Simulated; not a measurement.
**Sensitivity of the gradients in ZrAl4C4 to the input**

This input was run with an electronic-structure code:

```yaml
crystal:
  lattice:
    - [3.3556915503, 0.0, 0.0]
    - [-1.6778457751, 2.9061141298, 0.0]
    - [0.0, 0.0, 22.108068]
  atoms:
    - { symbol: Zr, position: [0.3333333333, 0.6666666667, 0.061383] }
    - { symbol: Zr, position: [0.6666666667, 0.3333333333, 0.938617] }
    - { symbol: Al, position: [0.3333333333, 0.6666666667, 0.545015] }
    - { symbol: Al, position: [0.6666666667, 0.3333333333, 0.454985] }
    - { symbol: Al, position: [0.0, 0.0, 0.834729] }
    - { symbol: Al, position: [0.0, 0.0, 0.165271] }
    - { symbol: Al, position: [0.0, 0.0, 0.648455] }
    - { symbol: Al, position: [0.0, 0.0, 0.351545] }
    - { symbol: Al, position: [0.3333333333, 0.6666666667, 0.73242] }
    - { symbol: Al, position: [0.6666666667, 0.3333333333, 0.26758] }
    - { symbol: C, position: [0.0, 0.0, 0.5] }
    - { symbol: C, position: [0.0, 0.0, 0.746532] }
    - { symbol: C, position: [0.0, 0.0, 0.0] }
    - { symbol: C, position: [0.6666666667, 0.3333333333, 0.366636] }
    - { symbol: C, position: [0.0, 0.0, 0.253468] }
    - { symbol: C, position: [0.6666666667, 0.3333333333, 0.125057] }
    - { symbol: C, position: [0.3333333333, 0.6666666667, 0.874943] }
    - { symbol: C, position: [0.3333333333, 0.6666666667, 0.633364] }
kpoints:
  mp_grid: { grid: [11, 11, 2] }
scf:
  occupations: { method: tetrahedron }
hamiltonian:
  xc: pbe
  pseudopotentials: { kind: paw }
output:
  forces: true
  stress: true
  populations: true
  efg:
    quadrupole_moments_barn: { Zr: -0.176, Al: 0.1466 }
    contact_densities: true
```

It converged. Of its output the block on the nuclei alone is shown, without the SCF iterations, energies, forces and stress (one atom of each set):

```
--- PAW observables at the nuclei: V_zz in 10²¹ V/m², potentials from the cell's mean, atoms counted from 1 ---
  atom   1  Zr V_zz =    +0.195976   η = 0.0000   by run symmetry: allowed   C_q = -0.8340 MHz
            electrostatic potential = -5923.997467 V   contact ρ = 490519.763890 e/Å³
  atom   3  Al V_zz =    -3.665475   η = 0.0000   by run symmetry: allowed   C_q = -12.9933 MHz
            electrostatic potential = -1231.058846 V   contact ρ = 10082.699024 e/Å³
  atom   5  Al V_zz =    -3.046922   η = 0.0000   by run symmetry: allowed   C_q = -10.8006 MHz
            electrostatic potential = -1231.855360 V   contact ρ = 10082.145309 e/Å³
  atom   7  Al V_zz =    +4.464178   η = 0.0000   by run symmetry: allowed   C_q = +15.8245 MHz
            electrostatic potential = -1233.051848 V   contact ρ = 10082.750777 e/Å³
  atom   9  Al V_zz =    +4.943236   η = 0.0000   by run symmetry: allowed   C_q = +17.5226 MHz
            electrostatic potential = -1233.102293 V   contact ρ = 10082.818060 e/Å³
  atom  11  C  V_zz =    -0.755174   η = 0.0000   by run symmetry: allowed
            electrostatic potential = -417.374723 V   contact ρ = 867.668446 e/Å³
  atom  12  C  V_zz =    +1.239226   η = 0.0000   by run symmetry: allowed
            electrostatic potential = -419.525898 V   contact ρ = 867.392053 e/Å³
  atom  13  C  V_zz =    -0.184910   η = 0.0000   by run symmetry: allowed
            electrostatic potential = -418.100595 V   contact ρ = 869.590363 e/Å³
  atom  14  C  V_zz =    +1.080303   η = 0.0000   by run symmetry: allowed
            electrostatic potential = -419.434532 V   contact ρ = 867.408294 e/Å³
  atom  16  C  V_zz =    -0.275388   η = 0.0000   by run symmetry: allowed
            electrostatic potential = -417.924048 V   contact ρ = 868.364752 e/Å³
```

Q: Can these gradients be trusted, and how do they compare with a run on standard settings?

A: As results of these settings, within the limits told below. Against the standard input the change is `scf.occupations.width`: 0.05 → not typed; `scf.occupations.method`: fermi_dirac → tetrahedron. A site carries the number of its first atom; V_zz in 10²¹ V/m².

```
site  atom  V_zz standard  η standard  V_zz here  η here
  Zr     1           0.14        0.00       0.20    0.00
 Al3     3          -3.67        0.00      -3.67    0.00
 Al5     5          -3.04        0.00      -3.05    0.00
 Al7     7           4.45        0.00       4.46    0.00
 Al9     9           4.94        0.00       4.94    0.00
 C11    11          -0.76        0.00      -0.76    0.00
 C12    12           1.21        0.00       1.24    0.00
 C13    13          -0.21        0.00      -0.18    0.00
 C14    14           1.06        0.00       1.08    0.00
 C16    16          -0.30        0.00      -0.28    0.00
```

The largest change of V_zz is on Zr, from 0.14 to 0.20. SCF iterations: 11 and 12. New warnings: band table not solved further, tetrahedron derivatives may miss energy slope.

On the reference run: The largest force is 0.4 eV/Å, so the atoms aren't at the calculated equilibrium and relaxing them would move these values. With no gap above 0.1 eV, as in a metal, the gradients can converge slowly in k. Without spin–orbit coupling (the program notes it for Zr) the gradients can shift by some per cent, and by up to a factor of two, as the program warns.

Cost: of two timed runs behind this (inputs of 18 atoms), the shorter took 38 s of wall time and the longer 48 s, on one thread of Arm Neoverse V1. Launch command: `dft run input.yaml --threads 1 --pin off --max-ram 2560MiB --backend cpu --events-out ev --progress --plain --runs-dir out`. The hosts were shared, and the program was a development build.
